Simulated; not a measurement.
**FeNi: do energies and stresses tell the same story?**

These are results of DFT PBE, scalar-relativistic, plane waves, PAW, not measurements.

Settings: cutoff 420 eV, Γ-centred mesh 16×16×12 on the computed 2-atom cell, Gaussian smearing of 0.10 eV; collinear spin from starting moments 2.93 0.75 μB.

Relaxed cell: P4/mmm, a = 2.514 Å, b = 2.514 Å, c = 3.580 Å, α = 90.00°, β = 90.00°, γ = 90.00°, 2 atoms in the primitive cell. Whether it is the stable form of this composition wasn't checked.

Energies at zero smearing and pressures from the stress tensor, at volumes with shape and atoms relaxed:
```json
{"V (Å³/atom)": "9.956", "E − E(first) (meV/atom)": "0.00", "P (GPa)": "31.33"}
{"V (Å³/atom)": "10.295", "E − E(first) (meV/atom)": "-55.05", "P (GPa)": "21.22"}
{"V (Å³/atom)": "10.634", "E − E(first) (meV/atom)": "-90.74", "P (GPa)": "12.97"}
{"V (Å³/atom)": "10.974", "E − E(first) (meV/atom)": "-110.94", "P (GPa)": "6.14"}
{"V (Å³/atom)": "11.313", "E − E(first) (meV/atom)": "-117.46", "P (GPa)": "0.02"}
{"V (Å³/atom)": "11.653", "E − E(first) (meV/atom)": "-111.78", "P (GPa)": "-5.18"}
{"V (Å³/atom)": "11.992", "E − E(first) (meV/atom)": "-96.05", "P (GPa)": "-9.50"}
{"V (Å³/atom)": "12.444", "E − E(first) (meV/atom)": "-62.19", "P (GPa)": "-14.19"}
```

Task: Check P = −dE/dV between neighbouring volumes, and get the bulk modulus from the pressures alone.

Result: With 1 eV/Å³ = 160.2 GPa:
| middle V (Å³/atom) | −ΔE/ΔV (GPa) | mean P (GPa) |
| --- | --- | --- |
| 10.125 | 25.989 | 26.276 |
| 10.465 | 16.847 | 17.097 |
| 10.804 | 9.535 | 9.554 |
| 11.143 | 3.079 | 3.079 |
| 11.483 | -2.680 | -2.582 |
| 11.822 | -7.425 | -7.345 |
| 12.218 | -11.990 | -11.847 |

The two differ by 0.29 GPa at most. The mean of two end pressures misses the average over a step by about ΔV² P″/12, up to 0.17 GPa here; with that taken off 0.15 GPa remains, from the smearing term (the stress is the derivative of the free energy), the finite cutoff, the mesh or the relaxation's tolerance. The largest site moment goes from 2.36 to 2.81 μB along the series, which bends P(V). Around V = 11.313 Å³/atom, the two neighbours give B = −V ΔP/ΔV = 11.313 × 11.32 / 0.679 = 188.7 GPa, against B0 = 184.7 GPa from the Birch–Murnaghan fit of the energies.

Only parallel moments were tried here.

Only this magnetic start was tried.

Timing: 9 of the runs behind this (inputs of 2 atoms) took 61 s to 2.2 min of wall time each (median 99 s), on one thread of Arm Neoverse V1. For example: PBE fixed-volume relaxation (7 runs), 83 s to 1.9 min each; PBE cell relaxation, 2.2 min. Launch command: `dft run input.yaml --threads 1 --pin off --max-ram 2560MiB --backend cpu --events-out ev --progress --plain --runs-dir out`. This isn't a like-for-like benchmark. The hosts were shared, and the program was a development build.
